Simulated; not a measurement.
## Calculated 11B NMR of the central transition for BeB2C2

Cell: a computed structure from the Materials Project (it need not be an observed phase), taken as it stands.

Space group Pmmn:1 (No. 59); a = 5.4340, b = 6.1330, c = 4.7015 Å.

| site | Wyckoff | site symmetry | x | y | z |
| --- | --- | --- | --- | --- | --- |
| Be | 4e | m.. | 0.5000 | 0.7967 | 0.1836 |
| B5 | 2b | mm2 | 0.0000 | 0.5000 | 0.4786 |
| B6 | 4f | .m. | 0.7483 | 0.5000 | 0.9918 |
| B7 | 2a | mm2 | 0.0000 | 0.0000 | 0.4993 |
| C13 | 4f | .m. | 0.2568 | 0.0000 | 0.3398 |
| C16 | 2a | mm2 | 0.5000 | 0.5000 | 0.1660 |
| C18 | 2b | mm2 | 0.5000 | 0.0000 | 0.8553 |

One atom of each set is listed.

Computed with an electronic-structure code: DFT, r2SCAN, plane waves and PAW, scalar-relativistic, 500 eV cutoff, Γ-centred 5×5×6 k-points, Fermi–Dirac smearing 0.02 eV.

11B has I = 3/2 and Q = 40.59 mb (Pyykkö 2018); at 11.7 T its Larmor frequency is ν₀ = 159.9 MHz. Only the quadrupole interaction is simulated: positions count from each site's isotropic chemical shift, and J coupling is left out, as are shift anisotropy and dipolar coupling, which fast spinning averages.

Task: Give C_Q, η, the quadrupolar product P_Q = |C_Q|(1 + η²/3)^½, the second-order isotropic shift and the breadth of the pattern (fast magic-angle spinning) for each B site.

Result: 

| site | first shell | C_Q (MHz) | η | P_Q (MHz) | δ_QIS (ppm) | breadth (kHz) |
| --- | --- | --- | --- | --- | --- | --- |
| B5 | 3 C at 1.57 Å, 2 Be at 2.02 Å | 2.72 | 0.05 | 2.72 | -7.24 | 2.52 |
| B6 | 3 C at 1.54–1.58 Å, 2 Be at 2.03 Å | 2.70 | 0.14 | 2.71 | -7.18 | 2.56 |
| B7 | 3 C at 1.57–1.58 Å | 3.73 | 0.11 | 3.74 | -13.7 | 4.83 |

δ_QIS = −(ν_Q²/30ν₀²)[I(I+1) − 3/4](1 + η²/3) × 10⁶ ppm with ν_Q = 3|C_Q|/[2I(2I−1)]; it falls as 1/B₀² in ppm, and the breadth as 1/B₀ in kHz.

At B7 V_zz stands upright on the plane through its three neighbours (within 1°).

The run behind this (20 atoms in its input) took 44 s on one thread of Intel Xeon Platinum 8375C (Ice Lake). Command: `dft run input.yaml --threads 1 --pin off --max-ram 2560MiB --backend cpu --events-out ev --progress --plain --runs-dir out`. The host was shared, so the time is rough. The program was a development build.
